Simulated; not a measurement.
Molecular dynamics on a 2×2×1 supercell (16 atoms) of PdTe (P6_3/mmc), relaxed with r2SCAN. Forces come from PBE in a plane-wave code: Langevin thermostat and barostat (NPT), 1000 K, steps of 1.5 fs. Spin polarisation is off, nuclei are classical, and the run is far too short for thermal averages.

```yaml
crystal:
  lattice:
    - [8.3618740691, 0.0, 0.0]
    - [-4.1809370345, 7.2415953671, 0.0]
    - [0.0, 0.0, 5.7358145668]
  atoms:
    - { symbol: Te, position: [0.1666666667, 0.3333333333, 0.25] }
    - { symbol: Te, position: [0.3333333333, 0.1666666667, 0.75] }
    - { symbol: Pd, position: [0.0, 0.0, 0.0] }
    - { symbol: Pd, position: [0.0, 0.0, 0.5] }
    - { symbol: Te, position: [0.1666666667, 0.8333333333, 0.25] }
    - { symbol: Te, position: [0.3333333333, 0.6666666667, 0.75] }
    - { symbol: Pd, position: [0.0, 0.5, 0.0] }
    - { symbol: Pd, position: [0.0, 0.5, 0.5] }
    - { symbol: Te, position: [0.6666666667, 0.3333333333, 0.25] }
    - { symbol: Te, position: [0.8333333333, 0.1666666667, 0.75] }
    - { symbol: Pd, position: [0.5, 0.0, 0.0] }
    - { symbol: Pd, position: [0.5, 0.0, 0.5] }
    - { symbol: Te, position: [0.6666666667, 0.8333333333, 0.25] }
    - { symbol: Te, position: [0.8333333333, 0.6666666667, 0.75] }
    - { symbol: Pd, position: [0.5, 0.5, 0.0] }
    - { symbol: Pd, position: [0.5, 0.5, 0.5] }
kpoints:
  mp_grid: { grid: [3, 3, 2] }
hamiltonian:
  xc: pbe
scf:
  occupations: { method: fermi_dirac, width: 0.086 }
md:
  ensemble: npt_langevin
  temperature: 1000
  timestep: 1.5
  n_steps: 20
  initial_velocities: maxwell_boltzmann
  seed: 9484
```

Command: `dft run input.yaml --threads 4 --pin off --max-ram 3686MiB --backend cpu --events-out ev --progress --plain --runs-dir out`. It took 6.5 min on 4 threads of Arm Neoverse V1 (shared host), load about 0.7 per core; peak host memory 1.8 GiB.

**Question.** How do temperature and energy develop?

**Answer.** The temperature starts at 938 K, is lowest at step 9 (723 K, 13.5 fs) and ends at 840 K.

| step | t (fs) | T (K) | free energy F from step 0 (meV/atom) | kinetic energy (meV/atom) | pressure (GPa) | volume (Å³/atom) | largest force (eV/Å) |
| --- | --- | --- | --- | --- | --- | --- | --- |
| 0 | 0 | 938 | 0.0 | 121.2 | 2.34 | 21.71 | 0.00 |
| 1 | 1.5 | 895 | 0.1 | 115.6 | 2.31 | 21.71 | 0.07 |
| 2 | 3 | 950 | 0.4 | 122.8 | 2.36 | 21.71 | 0.14 |
| 3 | 4.5 | 900 | 1.0 | 116.4 | 2.35 | 21.71 | 0.20 |
| 4 | 6 | 812 | 1.7 | 105.0 | 2.29 | 21.71 | 0.26 |
| 5 | 7.5 | 812 | 2.5 | 104.9 | 2.28 | 21.72 | 0.33 |
| 6 | 9 | 787 | 3.6 | 101.8 | 2.28 | 21.73 | 0.39 |
| 7 | 10.5 | 757 | 4.8 | 97.8 | 2.28 | 21.73 | 0.45 |
| 8 | 12 | 754 | 6.1 | 97.5 | 2.28 | 21.74 | 0.51 |
| 9 | 13.5 | 723 | 7.5 | 93.5 | 2.25 | 21.75 | 0.56 |
| 10 | 15 | 774 | 9.1 | 100.0 | 2.27 | 21.77 | 0.61 |
| 11 | 16.5 | 799 | 10.8 | 103.2 | 2.28 | 21.78 | 0.65 |
| 12 | 18 | 746 | 12.6 | 96.4 | 2.24 | 21.80 | 0.69 |
| 13 | 19.5 | 801 | 14.4 | 103.5 | 2.28 | 21.81 | 0.73 |
| 14 | 21 | 895 | 16.6 | 115.6 | 2.38 | 21.82 | 0.75 |
| 15 | 22.5 | 914 | 18.9 | 118.2 | 2.42 | 21.83 | 0.76 |
| 16 | 24 | 940 | 21.4 | 121.5 | 2.46 | 21.84 | 0.77 |
| 17 | 25.5 | 874 | 24.1 | 112.9 | 2.48 | 21.85 | 0.80 |
| 18 | 27 | 866 | 26.9 | 112.0 | 2.53 | 21.86 | 0.86 |
| 19 | 28.5 | 836 | 29.7 | 108.1 | 2.56 | 21.87 | 0.91 |
| 20 | 30 | 840 | 32.6 | 108.6 | 2.60 | 21.88 | 0.97 |

Positions (Å) and forces (eV/Å) at step 20:
```
cell (Å): 8.384 0.000 0.000; -4.192 7.260 0.000; 0.000 0.000 5.751
Te   0.074   2.486   1.443    -0.265  -0.081   0.115
Te   1.999   1.200   4.378     0.464   0.088  -0.329
Pd   0.020  -0.061  -0.014    -0.062   0.202  -0.271
Pd  -0.108  -0.054   2.801     0.846   0.325   0.334
Te  -2.089   6.068   1.373    -0.163  -0.489   0.196
Te   0.102   4.936   4.301    -0.515  -0.268   0.447
Pd  -2.099   3.489  -0.029     0.238   0.402   0.593
Pd  -2.086   3.708   2.949     0.299  -0.209  -0.723
Te   4.145   2.343   1.368     0.389   0.529   0.640
Te   6.417   1.231   4.241    -0.746  -0.166   0.177
Pd   4.214   0.071   0.082     0.120  -0.459  -0.842
Pd   4.064  -0.107   2.867     0.297   0.646   0.319
Te   2.171   6.083   1.447    -0.705  -0.368  -0.319
Te   4.283   4.820   4.301    -0.324  -0.011   0.055
Pd   2.200   3.619   0.030    -0.226   0.164   0.213
Pd   2.055   3.722   2.994     0.353  -0.305  -0.604
```
